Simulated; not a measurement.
Will it converge? MnO

We look at MnO: a measured crystal structure (space group Fm-3m), with 2 atoms per cell. Source: COD entry 1514118; it may be a high-temperature, high-pressure or metastable form.

```
CELL_PARAMETERS angstrom
0.00000 2.22150 2.22150
2.22150 0.00000 2.22150
2.22150 2.22150 0.00000
ATOMIC_POSITIONS crystal
Mn 0.00000 0.00000 0.00000
O 0.50000 0.50000 0.50000
```

Atoms are numbered from 1 in the order listed.

Computed with an electronic-structure code, DFT, PBE+U, PAW, plane waves, scalar-relativistic.

```
Hubbard term (Dudarev form) : U − J = 3.9 eV on Mn d, on Löwdin-orthonormalised all-electron atomic orbitals
Plane-wave cutoff           : 420 eV
k-point mesh                : 8×8×8 (Γ-centred)
Occupations                 : Gaussian smearing, 0.05 eV
Spin                        : collinear, starting moments Mn1 4.50 μB
```

Moments by site are taken inside atomic spheres; the rest lies between them.

The starting density is a sum of atomic densities. β is the mixing step of the charge; the magnetisation has a step of its own, which the program sets unless it is named.

A static U favours moments and orbital order; the result depends on U and need not be the measured state. With one magnetic atom in the cell its copies can only be parallel; orders in a larger cell may lie lower. Only one magnetic start was run, with no search, so the state need not be the lowest.

Default run: converged in 8 iterations, spin-polarised, site moments Mn1 4.28 μB, total 5.00 μB per cell, a gap of 0.13 eV on the k-mesh. The search for lower states is off, and runs that name a mixer don't switch to direct minimisation.

Q: What happens with Broyden, β 0.4, magnetisation mixing 1.6 (limit 100 iterations)?

A: Converged in 10 iterations: the same free energy.

Q: Change to Fermi–Dirac width 0.001 eV, no switch to direct minimisation (limit 100 iterations). Does it converge, and to what?

A: Converged in 10 iterations: free energy unchanged, zero-width estimate unchanged.

Q: Outcome with Broyden, β 0.4, magnetisation mixing 0.4 (limit 100 iterations)?

A: Converged in 9 iterations: the same free energy.

Q: Change to linear mixing, β 0.05, no preconditioner (limit 100 iterations). Does it converge, and to what?

A: Not converged after 100 iterations. The residual is still falling at the end, but too slowly: by 5.9 decades in 100 iterations (from 5.3e+00 to 7.3e-06 eV); the run has run out of iterations.

Q: What happens with Fermi–Dirac smearing, width 0.3 eV (limit 100 iterations)?

A: Converged in 9 iterations: free energy shifted by -3.5 meV/atom, zero-width estimate shifted by +2.5 meV/atom.

Q: Rank these settings by the iterations they needed, fewest first.
A. Broyden, β 0.3, history 4, no preconditioner
B. Broyden, β 0.4, magnetisation mixing 1.6
C. default SCF settings
D. Broyden, β 0.4, magnetisation mixing 0.4

A: C (8), D (9), B (10), A (11).

Command:
```sh
dft run input.yaml --threads 2 --pin off --max-ram 5120MiB --backend cpu --events-out ev --progress --plain --runs-dir out
```

Machine: 2 threads of Intel(R) Xeon(R) Processor @ 2.50GHz (Skylake/Cascade Lake), with other jobs on the host.

Q: Estimate the wall time and peak memory of the default run on this machine.

A: 5 s, 0.32 GiB (8 iterations, 29 k-points after symmetry).
